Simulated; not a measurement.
Set up this calculation, as the native input.

```
Task                : band structure
Functional          : PBEsol
Potentials or basis : all-electron PAW datasets made for the crystal
Cutoff              : 340 eV (chosen from the basis error)
k mesh              : 10 × 10 × 10
Occupations         : fermi-dirac, width 0.05 eV
Spin                : no spin polarisation
```

The system is TiNbC2.

```
CELL_PARAMETERS angstrom
1.56522 0.90368 5.09669
-1.56522 0.90368 5.09669
0.00000 -1.80736 5.09669
ATOMIC_POSITIONS crystal
Nb 0.00000 0.00000 0.00000
Ti 0.50000 0.50000 0.50000
C 0.24757 0.24757 0.24757
C 0.75243 0.75243 0.75243
```

The cell comes from a database or a generator and needn't be the stable form of this composition.

The input as run:

input.yaml

```yaml
crystal:
  lattice:
    - [1.5652178648, 0.9036789556, 5.0966946444]
    - [-1.5652178648, 0.9036789556, 5.0966946444]
    - [0.0, -1.8073579112, 5.0966946444]
  atoms:
    - { symbol: Nb, position: [0.0, 0.0, 0.0] }
    - { symbol: Ti, position: [0.5, 0.5, 0.5] }
    - { symbol: C, position: [0.2475688, 0.2475688, 0.2475688] }
    - { symbol: C, position: [0.7524312, 0.7524312, 0.7524312] }
kpoints:
  mp_grid: { grid: [10, 10, 10] }
  band_path:
    path:
      - [0.0, 0.0, 0.0]
      - [0.5, 0.0, 0.0]
      - [0.5, 0.1876251499, -0.1876251499]
    npoints: 6
scf:
  occupations: { method: fermi_dirac, width: 0.05 }
hamiltonian:
  xc: pbesol
  pseudopotentials: { kind: all_electron, datasets: crystal }
output:
  forces: true
  stress: true
  eigenvalues: true
  elf: true
  volumetric_format: npy
```

Potentials or basis: all-electron PAW datasets made for the crystal.

Launch:

```bash
$ dft run input.yaml --threads 2 --pin off --max-ram 8192MiB --backend cpu --events-out ev --progress --plain --runs-dir out
```

It gave:

* Pressure: -9.1 GPa
* Largest force: 0.208 eV/Å
* Band gap along the path: none (metal or under the smearing width)

Run time: 19 s on 2 threads of Arm Neoverse V2, on a shared host, peak memory 0.96 GiB.
